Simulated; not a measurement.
# ScTaO4 (C2/c): the equilibrium volume, part 2 of 2

At what volume is ScTaO4 (C2/c) free of pressure?

DFT PBEsol, scalar-relativistic, plane waves, PAW. Earlier steps stand in the parts before.

### Step 4. Relaxing cell and atoms

input.yaml reads:

```yaml
crystal:
  lattice:
    - [3.3654756264, -5.2778089913, -0.0588533197]
    - [3.3654756264, 5.2778089913, -0.0588533197]
    - [-3.2021686335, 0.0, 3.7314960121]
  atoms:
    - { symbol: Sc, position: [0.6345589928, 0.3654410072, 0.25] }
    - { symbol: Sc, position: [0.3654410072, 0.6345589928, 0.75] }
    - { symbol: O, position: [0.7835935045, 0.7183695243, 0.7615344991] }
    - { symbol: O, position: [0.2816304757, 0.2164064955, 0.7384655009] }
    - { symbol: O, position: [0.2164064955, 0.2816304757, 0.2384655009] }
    - { symbol: O, position: [0.7183695243, 0.7835935045, 0.2615344991] }
    - { symbol: O, position: [0.3888447821, 0.9615777533, 0.168564476] }
    - { symbol: O, position: [0.0384222467, 0.6111552179, 0.331435524] }
    - { symbol: O, position: [0.6111552179, 0.0384222467, 0.831435524] }
    - { symbol: O, position: [0.9615777533, 0.3888447821, 0.668564476] }
    - { symbol: Ta, position: [0.1039176663, 0.8960823337, 0.25] }
    - { symbol: Ta, position: [0.8960823337, 0.1039176663, 0.75] }
basis:
  ecutwfc: 420
kpoints:
  mp_grid: { grid: [6, 6, 6] }
hamiltonian:
  xc: pbesol
scf:
  occupations: { method: gaussian, width: 0.02 }
output:
  forces: true
  stress: true
  eigenvalues: true
relax:
  adjacent_minimum: "off"
  f_tol: 0.01
  max_steps: 50
  cell: { stress_tol: 0.1 }
```

The run is started by

```bash
$ dft run input.yaml --threads 8 --pin off --max-ram 14336MiB --backend cpu --events-out ev --progress --plain --runs-dir out
```

The log of the run:

```text
Warning: RAYON_NUM_THREADS=8 ignored (pool sized by the plan → 8); use --threads N
[... 8 set-up lines as earlier in the session ...]
Crystal: 12 atoms, lattice volume = 130.571 Å³
Basis set: ecut = 420 eV, 2563 PW (Γ), exchange–correlation on 90×90×72 points (8 copies of the dense FFT grid, shifted against one another)
Bands: 60, of which v1, the nominal top of the filled ones, is band 48 counted from 1 (47 counted from 0)
[... 1 set-up line as earlier in the session ...]
Space group: C2/c (ITA 15), of the structure as read, at distance tolerance 5.1e-5 Å
k-points: 68 of 216
[... 13 set-up lines as earlier in the session ...]
SCF iter   1: F=—  HF=-28340.727241 eV  |F-HF|=—  |Δ(HF+E_count)|=         —  Δρ=1.94e-2  dr2=4.15e-1  ethr=1.77e-3  ⟨swp⟩=6.1  Hψ=15265  notcnv=0  defer=11
preconditioner: auto → Resta (q_TF=auto, 2.592 Å⁻¹)  ε∞=5.0  [insulator: Δε(μ)=3.566 eV  Ē_g=14.236 eV  σ=0.020 eV  W_gap=1.00  n_scr=36 (ndim 8)  ℏωp=28.3 eV  f_vac=0.017  D(μ)=0.00/eV (n_scr^D=0)  ε∞_Penn≈5.0]
SCF iter   2: F=—  HF=-28340.636294 eV  |F-HF|=—  |Δ(HF+E_count)|=   9.09e-2  Δρ=5.22e-3  dr2=2.47e-2  ethr=4.32e-4  ⟨swp⟩=2.0  Hψ=7181  notcnv=0  defer=311
SCF iter   3: F=—  HF=-28340.631514 eV  |F-HF|=—  |Δ(HF+E_count)|=   4.78e-3  Δρ=1.79e-3  dr2=2.67e-3  ethr=2.57e-5  ⟨swp⟩=2.0  Hψ=6043  notcnv=0  defer=311
SCF iter   4: F=—  HF=-28340.631690 eV  |F-HF|=—  |Δ(HF+E_count)|=   1.76e-4  Δρ=5.83e-4  dr2=3.90e-4  ethr=2.78e-6  ⟨swp⟩=2.0  Hψ=7377  notcnv=0  defer=311
SCF iter   5: F=—  HF=-28340.631650 eV  |F-HF|=—  |Δ(HF+E_count)|=   3.93e-5  Δρ=1.87e-4  dr2=3.76e-5  ethr=4.06e-7  ⟨swp⟩=2.0  Hψ=5936  notcnv=0  defer=311
SCF iter   6: F=—  HF=-28340.631804 eV  |F-HF|=—  |Δ(HF+E_count)|=   1.54e-4  Δρ=4.50e-5  dr2=3.05e-6  ethr=3.92e-8  ⟨swp⟩=2.0  Hψ=5535  notcnv=0  defer=311
SCF iter   7: F=—  HF=-28340.631806 eV  |F-HF|=—  |Δ(HF+E_count)|=   1.33e-6  Δρ=1.67e-5  dr2=4.03e-7  ethr=3.18e-9  ⟨swp⟩=2.1  Hψ=5401  notcnv=0  defer=311
SCF iter   8: F=-28340.631806 eV  HF=-28340.631806 eV  |F-HF|=5.92e-9  |Δ(HF+E_count)|=   2.69e-7  Δρ=4.23e-6  dr2=2.44e-8  ethr=1.04e-10  ⟨swp⟩=11.2  Hψ=15964  notcnv=0
SCF 1 converged in 8 iterations: F = -28340.631806 eV  dr2 = 2.44e-8
relax step   1: F+E_penalty+E_count = -28340.63180599 eV  Δ(F+E_penalty+E_count) = +0.000e0 eV  max|allowed force component| = 4.270e-2 eV/Å  Δτ_max = 0.0000 Å  P = -0.237 GPa  Ω = 130.571 Å³  (8 SCF iters, dr2 threshold 1.00e-7 eV, accepted)
Crystal: 12 atoms, lattice volume = 130.397 Å³
Basis set: ecut = 420 eV, 2559 PW (Γ), exchange–correlation on 90×90×72 points (8 copies of the dense FFT grid, shifted against one another)
Initial density: handed on by an earlier stage of this run
Initial wavefunctions: those handed on with the density
iter 1 solved again at ethr=1.51e-7 eV; its pass at ethr=3.10e-3 eV (dr2=1.45e-4 eV) is discarded
SCF iter   1: F=—  HF=-28340.632945 eV  |F-HF|=—  |Δ(HF+E_count)|=         —  Δρ=3.82e-4  dr2=1.34e-4  ethr=1.51e-7  ⟨swp⟩=3.1  Hψ=18807  notcnv=0
preconditioner: auto → Resta (q_TF=auto, 2.593 Å⁻¹)  ε∞=4.9  [insulator: Δε(μ)=3.788 eV  Ē_g=14.367 eV  σ=0.020 eV  W_gap=1.00  n_scr=36 (ndim 8)  ℏωp=28.3 eV  f_vac=0.015  D(μ)=0.00/eV (n_scr^D=0)  ε∞_Penn≈4.9]
SCF iter   2: F=—  HF=-28340.632918 eV  |F-HF|=—  |Δ(HF+E_count)|=   2.63e-5  Δρ=1.72e-4  dr2=2.28e-5  ethr=1.40e-7  ⟨swp⟩=2.0  Hψ=5888  notcnv=0
SCF iter   3: F=—  HF=-28340.632916 eV  |F-HF|=—  |Δ(HF+E_count)|=   2.39e-6  Δρ=8.46e-5  dr2=6.28e-6  ethr=2.37e-8  ⟨swp⟩=2.4  Hψ=6094  notcnv=0
SCF iter   4: F=—  HF=-28340.632916 eV  |F-HF|=—  |Δ(HF+E_count)|=   3.35e-7  Δρ=1.60e-5  dr2=4.25e-7  ethr=6.54e-9  ⟨swp⟩=2.1  Hψ=5769  notcnv=0
SCF iter   5: F=-28340.632916 eV  HF=-28340.632916 eV  |F-HF|=5.09e-8  |Δ(HF+E_count)|=   7.36e-8  Δρ=9.98e-6  dr2=1.06e-7  ethr=4.25e-10  ⟨swp⟩=6.9  Hψ=15978  notcnv=0
SCF 2 converged in 5 iterations: F = -28340.632916 eV  dr2 = 1.06e-7
relax step   2: F+E_penalty+E_count = -28340.63291563 eV  Δ(F+E_penalty+E_count) = -1.110e-3 eV  max|allowed force component| = 1.604e-2 eV/Å  Δτ_max = 0.0016 Å  P = +0.005 GPa  Ω = 130.397 Å³  energy of the carried Pulay correction = +8.541e-4 eV  (5 SCF iters, dr2 threshold 4.08e-7 eV, accepted)
Crystal: 12 atoms, lattice volume = 130.368 Å³
iter 1 solved again at ethr=8.40e-9 eV; its pass at ethr=3.10e-3 eV (dr2=8.07e-6 eV) is discarded
SCF iter   1: F=—  HF=-28340.633163 eV  |F-HF|=—  |Δ(HF+E_count)|=         —  Δρ=9.68e-5  dr2=7.68e-6  ethr=8.40e-9  ⟨swp⟩=3.1  Hψ=18537  notcnv=0
preconditioner: auto → Resta (q_TF=auto, 2.593 Å⁻¹)  ε∞=4.9  [insulator: Δε(μ)=3.786 eV  Ē_g=14.368 eV  σ=0.020 eV  W_gap=1.00  n_scr=36 (ndim 8)  ℏωp=28.4 eV  f_vac=0.015  D(μ)=0.00/eV (n_scr^D=0)  ε∞_Penn≈4.9]
SCF iter   2: F=—  HF=-28340.633160 eV  |F-HF|=—  |Δ(HF+E_count)|=   2.88e-6  Δρ=5.10e-5  dr2=1.92e-6  ethr=8.00e-9  ⟨swp⟩=2.5  Hψ=5717  notcnv=0
SCF iter   3: F=—  HF=-28340.633160 eV  |F-HF|=—  |Δ(HF+E_count)|=   1.52e-7  Δρ=1.72e-5  dr2=3.66e-7  ethr=2.00e-9  ⟨swp⟩=2.0  Hψ=5697  notcnv=0
SCF iter   4: F=-28340.633160 eV  HF=-28340.633160 eV  |F-HF|=1.46e-10  |Δ(HF+E_count)|=   5.02e-8  Δρ=4.95e-6  dr2=2.91e-8  ethr=6.30e-11  ⟨swp⟩=4.6  Hψ=17145  notcnv=0
SCF 3 converged in 4 iterations: F = -28340.633160 eV  dr2 = 2.91e-8
relax step   3: F+E_penalty+E_count = -28340.63315958 eV  Δ(F+E_penalty+E_count) = -2.440e-4 eV  max|allowed force component| = 1.228e-2 eV/Å  Δτ_max = 0.0005 Å  P = +0.030 GPa  Ω = 130.368 Å³  energy of the carried Pulay correction = +9.973e-4 eV  (4 SCF iters, dr2 threshold 6.04e-8 eV, accepted)
Crystal: 12 atoms, lattice volume = 130.373 Å³
iter 1 solved again at ethr=4.58e-8 eV; its pass at ethr=3.10e-3 eV (dr2=4.39e-5 eV) is discarded
SCF iter   1: F=—  HF=-28340.633025 eV  |F-HF|=—  |Δ(HF+E_count)|=         —  Δρ=2.59e-4  dr2=4.67e-5  ethr=4.58e-8  ⟨swp⟩=2.5  Hψ=17439  notcnv=0
preconditioner: auto → Resta (q_TF=auto, 2.593 Å⁻¹)  ε∞=4.9  [insulator: Δε(μ)=3.785 eV  Ē_g=14.367 eV  σ=0.020 eV  W_gap=1.00  n_scr=36 (ndim 8)  ℏωp=28.4 eV  f_vac=0.015  D(μ)=0.00/eV (n_scr^D=0)  ε∞_Penn≈4.9]
SCF iter   2: F=—  HF=-28340.633016 eV  |F-HF|=—  |Δ(HF+E_count)|=   8.70e-6  Δρ=1.34e-4  dr2=1.30e-5  ethr=4.58e-8  ⟨swp⟩=2.0  Hψ=7000  notcnv=0
SCF iter   3: F=—  HF=-28340.633009 eV  |F-HF|=—  |Δ(HF+E_count)|=   7.02e-6  Δρ=2.58e-5  dr2=6.40e-7  ethr=1.35e-8  ⟨swp⟩=2.0  Hψ=5629  notcnv=0
SCF iter   4: F=—  HF=-28340.633159 eV  |F-HF|=—  |Δ(HF+E_count)|=   1.50e-4  Δρ=1.22e-5  dr2=2.32e-7  ethr=6.67e-10  ⟨swp⟩=2.0  Hψ=6256  notcnv=0
SCF iter   5: F=—  HF=-28340.633159 eV  |F-HF|=—  |Δ(HF+E_count)|=   3.40e-8  Δρ=3.90e-6  dr2=2.67e-8  ethr=2.41e-10  ⟨swp⟩=2.0  Hψ=5005  notcnv=0
SCF iter   6: F=-28340.633159 eV  HF=-28340.633159 eV  |F-HF|=2.01e-9  |Δ(HF+E_count)|=   2.37e-9  Δρ=1.49e-6  dr2=3.01e-9  ethr=9.82e-12  ⟨swp⟩=6.9  Hψ=15517  notcnv=0
SCF 4 converged in 6 iterations: F = -28340.633159 eV  dr2 = 3.01e-9
relax step   4: F+E_penalty+E_count = -28340.63315863 eV  Δ(F+E_penalty+E_count) = +9.437e-7 eV  max|allowed force component| = 1.414e-2 eV/Å  Δτ_max = 0.0017 Å  P = -0.034 GPa  Ω = 130.373 Å³  energy of the carried Pulay correction = +9.694e-4 eV  (6 SCF iters, dr2 threshold 9.43e-9 eV, accepted)
Crystal: 12 atoms, lattice volume = 130.345 Å³
iter 1 solved again at ethr=3.05e-8 eV; its pass at ethr=3.10e-3 eV (dr2=2.93e-5 eV) is discarded
SCF iter   1: F=—  HF=-28340.633188 eV  |F-HF|=—  |Δ(HF+E_count)|=         —  Δρ=1.52e-4  dr2=2.86e-5  ethr=3.05e-8  ⟨swp⟩=2.3  Hψ=17406  notcnv=0
preconditioner: auto → Resta (q_TF=auto, 2.593 Å⁻¹)  ε∞=4.9  [insulator: Δε(μ)=3.783 eV  Ē_g=14.369 eV  σ=0.020 eV  W_gap=1.00  n_scr=36 (ndim 8)  ℏωp=28.4 eV  f_vac=0.015  D(μ)=0.00/eV (n_scr^D=0)  ε∞_Penn≈4.9]
SCF iter   2: F=—  HF=-28340.633182 eV  |F-HF|=—  |Δ(HF+E_count)|=   6.14e-6  Δρ=7.36e-5  dr2=5.12e-6  ethr=2.98e-8  ⟨swp⟩=2.0  Hψ=5698  notcnv=0
SCF iter   3: F=—  HF=-28340.633326 eV  |F-HF|=—  |Δ(HF+E_count)|=   1.44e-4  Δρ=3.17e-5  dr2=1.31e-6  ethr=5.34e-9  ⟨swp⟩=2.0  Hψ=5721  notcnv=0
SCF iter   4: F=—  HF=-28340.633326 eV  |F-HF|=—  |Δ(HF+E_count)|=   3.00e-7  Δρ=5.63e-6  dr2=3.74e-8  ethr=1.37e-9  ⟨swp⟩=2.0  Hψ=5709  notcnv=0
SCF iter   5: F=—  HF=-28340.633326 eV  |F-HF|=—  |Δ(HF+E_count)|=   3.89e-9  Δρ=3.64e-6  dr2=1.41e-8  ethr=1.30e-11  ⟨swp⟩=6.8  Hψ=15637  notcnv=0
SCF iter   6: F=-28340.633326 eV  HF=-28340.633326 eV  |F-HF|=2.07e-10  |Δ(HF+E_count)|=   2.04e-9  Δρ=9.05e-7  dr2=8.06e-10  ethr=1.30e-11  ⟨swp⟩=4.8  Hψ=12885  notcnv=0
SCF 5 converged in 6 iterations: F = -28340.633326 eV  dr2 = 8.06e-10
relax step   5: F+E_penalty+E_count = -28340.63332565 eV  Δ(F+E_penalty+E_count) = -1.670e-4 eV  max|allowed force component| = 7.732e-3 eV/Å  Δτ_max = 0.0013 Å  P = -0.003 GPa  Ω = 130.345 Å³  energy of the carried Pulay correction = +1.110e-3 eV  (6 SCF iters, dr2 threshold 1.25e-8 eV, accepted)
Initial wavefunctions: pseudopotential atomic-orbital guess (no wavefunctions were taken with the density)
iter 1 solved again at ethr=2.81e-8 eV; its pass at ethr=3.10e-3 eV (dr2=2.70e-5 eV) is discarded
SCF iter   1: F=—  HF=-28340.632125 eV  |F-HF|=—  |Δ(HF+E_count)|=         —  Δρ=4.18e-5  dr2=1.05e-7  ethr=2.81e-8  ⟨swp⟩=4.0  Hψ=28658  notcnv=0
preconditioner: auto → Resta (q_TF=auto, 2.593 Å⁻¹)  ε∞=4.9  [insulator: Δε(μ)=3.784 eV  Ē_g=14.369 eV  σ=0.020 eV  W_gap=1.00  n_scr=36 (ndim 8)  ℏωp=28.4 eV  f_vac=0.015  D(μ)=0.00/eV (n_scr^D=0)  ε∞_Penn≈4.9]
SCF iter   2: F=—  HF=-28340.632273 eV  |F-HF|=—  |Δ(HF+E_count)|=   1.48e-4  Δρ=2.11e-5  dr2=3.08e-8  ethr=1.10e-10  ⟨swp⟩=2.0  Hψ=6563  notcnv=0
SCF iter   3: F=—  HF=-28340.632276 eV  |F-HF|=—  |Δ(HF+E_count)|=   2.03e-6  Δρ=5.14e-6  dr2=7.91e-9  ethr=3.21e-11  ⟨swp⟩=2.0  Hψ=5825  notcnv=0
SCF iter   4: F=-28340.632276 eV  HF=-28340.632276 eV  |F-HF|=2.91e-11  |Δ(HF+E_count)|=   8.60e-8  Δρ=3.21e-7  dr2=9.23e-11  ethr=1.00e-12  ⟨swp⟩=4.1  Hψ=16042  notcnv=0
SCF 6 converged in 4 iterations: F = -28340.632276 eV  dr2 = 9.23e-11
relax step   6: F+E_penalty+E_count = -28340.63227559 eV  Δ(F+E_penalty+E_count) = +1.050e-3 eV  max|allowed force component| = 7.723e-3 eV/Å  Δτ_max = 0.0000 Å  P = -0.018 GPa  Ω = 130.345 Å³  stress off target by 3.41e-2 GPa  SCF on the basis re-selected at this cell (its energy is not comparable with the rows above)  (4 SCF iters)
basis re-selected at this cell: Δ(F+E_penalty+E_count) = +1.050e-3 eV, ΔP = -0.014 GPa vs the last step (what re-selecting the basis moved, of the pressure what is left beyond the Pulay correction that the steps carried, after the strain that the cell walked since its last selection, with what the two solves' SCF thresholds leave and, on support functions, any second-order correction that the steps lacked; it is no measure of the basis error at this ecutwfc). This SCF's stress stands 3.41e-2 GPa from its target on what of the cell is left free (relax.cell.stress_tol is 1.00e-1 GPa) and its largest allowed force component is 7.72e-3 eV/Å (relax.f_tol is 1.00e-2 eV/Å): within both
SCF converged after 4 iterations
Free energy (F): -28340.632276 eV
Harris-Foulkes:  -28340.632276 eV  (|F-HF|=2.91e-11)
Internal energy: -28340.632276 eV  (E = F + TS)
E sigma→0 (E₀):  -28340.632276 eV
Fermi energy:    12.130677 eV
--- Per-component energies (eV) ---
  E_band       = -578.004187
  E_kinetic    = 2655.915225
  E_local      = -5251.536434  (includes V_loc(G=0)·N_el)
  E_nonlocal   = 579.194664
  E_hartree    = 1800.052763
  E_xc         = -1227.351549
  E_vxc        = -1417.837663  (∫ρ·V_xc dr)
  E_paw        = -19625.816454  (= ΣΔE_a)
  E_vpaw       = -743.865079  (= ΣTr[D̂ρ^β])
  E_aug_tail   = 0.019985  (compensation charges beyond the density's cutoff)
  E_ewald      = -7272.078122
  E_core_change = 0.967646  (= ΣΔE_core)
  E_smearing   = -0.000000  (= −TS)
  E_closure    = 0.000000  (closes the sum)
  Σ components = -28340.632276   (vs F -28340.632276, Δ=0.00e0)
--- Forces (eV/Å), atoms counted from 1 ---
  atom   1  Sc    -0.00000000     0.00071632     0.00000000
  atom   2  Sc     0.00000000    -0.00071632     0.00000000
  atom   3  O     -0.00013901    -0.00107906    -0.00187714
  atom   4  O      0.00013901    -0.00107906     0.00187714
  atom   5  O      0.00013901     0.00107906     0.00187714
  atom   6  O     -0.00013901     0.00107906    -0.00187714
  atom   7  O     -0.00233913     0.00349017     0.00098890
  atom   8  O      0.00233913     0.00349017    -0.00098890
  atom   9  O      0.00233913    -0.00349017    -0.00098890
  atom  10  O     -0.00233913    -0.00349017     0.00098890
  atom  11  Ta     0.00000000    -0.00772298     0.00000000
  atom  12  Ta    -0.00000000     0.00772298     0.00000000
  max |Σ_I F_I| component: 2.17e-19 eV/Å
--- Stress (GPa, compression-positive) ---
       -0.033851       0.000000      -0.003130
        0.000000      -0.024064       0.000000
       -0.003130       0.000000       0.005036
  P = ⅓ Tr σ = -0.0176 GPa (-0.176 kbar)
--- Band table (eV; the first three rows and the last of 68) ---
  k-point 0: bands = ["-56.8346", "-56.8250", "-37.1369", "-37.1203", "-23.5869", "-23.5752", "-23.5341", "-23.4737", "-23.4396", "-23.4060", "-15.9650", "-15.9502", "-15.9317", "-15.9174", "-15.8526", "-15.7953", "-7.7668", "-6.2284", "-6.0960", "-6.0712", "-5.9749", "-5.7456", "-5.6012", "-5.4611", "5.1277", "5.1367", "5.2777", "5.4042", "5.4096", "5.6999", "6.2604", "6.3770", "7.3347", "7.4515", "7.7829", "7.9768", "8.1349", "8.2727", "8.2915", "8.6538", "8.6837", "9.1730", "9.1793", "9.5085", "9.7914", "9.8636", "9.9175", "10.2302", "14.4434", "14.5118", "14.6200", "15.0746", "15.1989", "15.4346", "15.5210", "15.5800", "15.9036", "16.0247", "16.2613", "16.2963"]
  k-point 1: bands = ["-56.8339", "-56.8256", "-37.1357", "-37.1214", "-23.5885", "-23.5792", "-23.5297", "-23.4781", "-23.4344", "-23.4067", "-15.9746", "-15.9536", "-15.9189", "-15.9170", "-15.8565", "-15.7984", "-7.5686", "-6.2763", "-6.2571", "-6.1768", "-5.9163", "-5.7330", "-5.6427", "-5.4214", "4.8894", "5.2066", "5.3764", "5.6199", "5.6766", "6.0381", "6.4195", "6.6984", "6.9067", "7.1178", "7.5864", "7.8607", "7.9715", "8.4717", "8.6480", "8.6845", "8.7580", "8.9061", "9.1053", "9.4469", "9.4930", "9.8770", "9.9294", "10.0717", "14.3874", "14.5238", "14.8530", "14.9817", "15.2111", "15.4178", "15.5533", "15.5759", "15.8858", "16.1080", "16.2473", "16.3159"]
  k-point 2: bands = ["-56.8321", "-56.8274", "-37.1327", "-37.1244", "-23.5911", "-23.5867", "-23.5186", "-23.4894", "-23.4241", "-23.4095", "-15.9813", "-15.9641", "-15.9146", "-15.9045", "-15.8496", "-15.8096", "-7.0931", "-6.5608", "-6.5149", "-6.2344", "-5.8179", "-5.7082", "-5.7036", "-5.4661", "5.0914", "5.3536", "5.5864", "5.9821", "6.0905", "6.3146", "6.3509", "6.6321", "6.6509", "7.3568", "7.7001", "7.7773", "8.0798", "8.3044", "8.3600", "8.7051", "8.7895", "8.8679", "8.9825", "9.0624", "9.1684", "9.4630", "9.8762", "9.9567", "14.0494", "14.4592", "14.8720", "15.0211", "15.2446", "15.3435", "15.4132", "15.4961", "15.8659", "16.1408", "16.1746", "16.6549"]
  k-point 67: bands = ["-56.8298", "-56.8298", "-37.1285", "-37.1285", "-23.5877", "-23.5877", "-23.5136", "-23.5136", "-23.4096", "-23.4096", "-15.9639", "-15.9639", "-15.9323", "-15.9323", "-15.8140", "-15.8140", "-6.6360", "-6.6360", "-6.4507", "-6.4507", "-5.8415", "-5.8415", "-5.6890", "-5.6890", "5.4894", "5.4894", "6.1583", "6.1583", "6.3409", "6.3409", "6.7696", "6.7696", "7.0533", "7.0533", "7.3257", "7.3257", "7.7316", "7.7316", "8.3731", "8.3731", "8.6340", "8.6340", "9.0491", "9.0491", "9.4103", "9.4103", "9.8287", "9.8287", "14.2034", "14.2034", "15.0680", "15.0680", "15.1092", "15.1092", "15.3344", "15.3344", "15.7980", "15.7980", "16.2863", "16.2863"]
--- Relaxed structure (5 steps of the walk, 5 accepted, 1 SCFs on fresh bases) ---
  F+E_penalty+E_count = -28340.63227559 eV   max|allowed force component| = 7.723e-3 eV/Å   (the final SCF, on the basis selected at the relaxed cell)
  cell:  # Å, volume = 130.3449 Å³
    - [3.3674124376865606, -5.269702100617509, -0.06039326824760143]
    - [3.3674124376865606, 5.269702100617509, -0.06039326824760143]
    - [-3.2057422268197566, 0.0, 3.7301616268578615]
  atoms:
    - { symbol: Sc, position: [0.6342318766384794, 0.3657681233615209, 0.25] }
    - { symbol: Sc, position: [0.36576812336152087, 0.6342318766384794, 0.7500000000000001] }
    - { symbol: O, position: [0.783485919961574, 0.7184700180707289, 0.76161616992779] }
    - { symbol: O, position: [0.28152998192927103, 0.21651408003842587, 0.7383838300722099] }
    - { symbol: O, position: [0.21651408003842587, 0.28152998192927103, 0.23838383007220992] }
    - { symbol: O, position: [0.718470018070729, 0.7834859199615741, 0.2616161699277901] }
    - { symbol: O, position: [0.389574545026593, 0.9618762991902792, 0.1692120143589138] }
    - { symbol: O, position: [0.03812370080972052, 0.6104254549734067, 0.3307879856410861] }
    - { symbol: O, position: [0.6104254549734068, 0.038123700809720606, 0.8307879856410861] }
    - { symbol: O, position: [0.9618762991902794, 0.38957454502659333, 0.669212014358914] }
    - { symbol: Ta, position: [0.10433170395167524, 0.8956682960483247, 0.25] }
    - { symbol: Ta, position: [0.8956682960483248, 0.10433170395167524, 0.7500000000000001] }
```

Run time: 28 s. Hardware: 8 threads of Arm Neoverse V1, shared host; peak memory 0.98 GiB.

Relaxation path:

| step | energy from step 1 (meV/atom) | largest force component (eV/Å) | pressure (GPa) | volume (Å³/atom) |
| --- | --- | --- | --- | --- |
| 1 | 0.0 | 0.043 | -0.24 | 10.881 |
| 2 | -0.1 | 0.016 | 0.01 | 10.866 |
| 3 | -0.1 | 0.012 | 0.03 | 10.864 |
| 4 | -0.1 | 0.014 | -0.03 | 10.864 |
| 5 | -0.1 | 0.008 | 0.00 | 10.862 |
| 6 | 0.0 | 0.008 | -0.02 | 10.862 |

Step 1 is the start. Step 6 repeats the geometry before it on a plane-wave basis chosen anew for the final cell, which shifts the energy by +0.1 meV/atom.

Result: volume 10.862 Å³/atom, pressure -0.02 GPa, mesh gap 3.78 eV.

### Step 5. The way to zero pressure

| step | level | mesh | relaxed | volume (Å³/atom) | pressure (GPa) |
| --- | --- | --- | --- | --- | --- |
| 2 | PBEsol | 4×4×6 | nothing | 11.506 | 1.30 |
| 3 | PBEsol | 4×4×6 | all | 10.881 | -0.24 |
| 4 | PBEsol | 6×6×6 | all | 10.862 | -0.02 |

How the cell compares, before and after:

| cell as typed | before | after | change |
| --- | --- | --- | --- |
| a (Å) | 6.361 | 6.254 | -1.7 % |
| b (Å) | 6.361 | 6.254 | -1.7 % |
| c (Å) | 4.933 | 4.918 | -0.3 % |
| α (°) | 110.22 | 110.99 | +0.78° |
| β (°) | 110.22 | 110.99 | +0.78° |
| γ (°) | 115.18 | 114.83 | -0.34° |
| volume (Å³/atom) | 11.506 | 10.862 | -5.6 % |
| shortest distance (Å) | 1.815 | 1.875 | +3.3 % |
| space group | C2/c | C2/c | same |

### Step 6. Outcome

This closing draws on all 2 parts. Changes of volume or cell count from the first structure of part 1.

| quantity | value |
| --- | --- |
| volume | 10.862 Å³/atom |
| pressure | -0.02 GPa |
| conventional cell | a = 6.736 Å, b = 10.539 Å, c = 4.918 Å, α = 90.00°, β = 131.70°, γ = 90.00° |
| gap on the mesh | 3.78 eV |

From the first run shown, the volume went from 11.51 to 10.86 Å³/atom (-5.6 %) in 3 runs, where the pressure is zero within 0.02 GPa. Spin–orbit coupling is left out, though the cell holds Ta; in elements this heavy it can shift levels and gaps by tenths of an eV.

These are semilocal Kohn-Sham gaps, which aren't the measured quantity. Such gaps usually fall short of the measured ones.
